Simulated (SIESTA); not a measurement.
Crystal: BiO.

```
CELL_PARAMETERS angstrom
3.88352 0.00000 0.00000
1.82374 3.42866 0.00000
1.82374 1.09562 3.24889
ATOMIC_POSITIONS crystal
Bi 0.00727 0.00727 0.00727
O 0.26773 0.26773 0.26773
```

The cell comes from a database or a generator and needn't be the stable form of this composition.

Base run:

- Program: SIESTA 5.4.2
- Functional: PBE
- Potentials or basis: PseudoDojo 0.4 standard (PBE files)
- Basis: SZP (energy shift 0.003 Ry)
- Grid cutoff: 800 Ry
- Energy shift: 0.003 Ry
- k mesh: 8 × 8 × 8
- Occupations: fermi-dirac, width 0.05 eV
- Spin: no spin polarisation

Its results: band gap on the k mesh none (metal or under the smearing width); pressure 5.4 GPa; largest force 0.012 eV/Å.

**Question.** The run is repeated on the same cell with these changes: basis from SZP (energy shift 0.003 Ry) to DZP (energy shift 0.003 Ry; two zetas on semicore shells). What comes out?

**Answer.** Band gap on the k mesh none (metal or under the smearing width); pressure 2.7 GPa; largest force 0.025 eV/Å.

Caveats: spin-orbit coupling is left out, which moves the levels of the heavy elements; the basis of atomic orbitals isn't converged, which shifts pressures, moduli and gaps; an odd number of electrons without spin polarisation forces a metal; a magnetic or distorted state may lie lower.

Run times: of two timed runs behind this (PBE single point; inputs of 2 atoms), the shorter took 28 s of wall time and the longer 39 s, on one thread of Arm Neoverse V1. Launch command: `siesta < BiO.fdf > BiO.out 2>&1`. The hosts were shared with other jobs, which can slow a run.
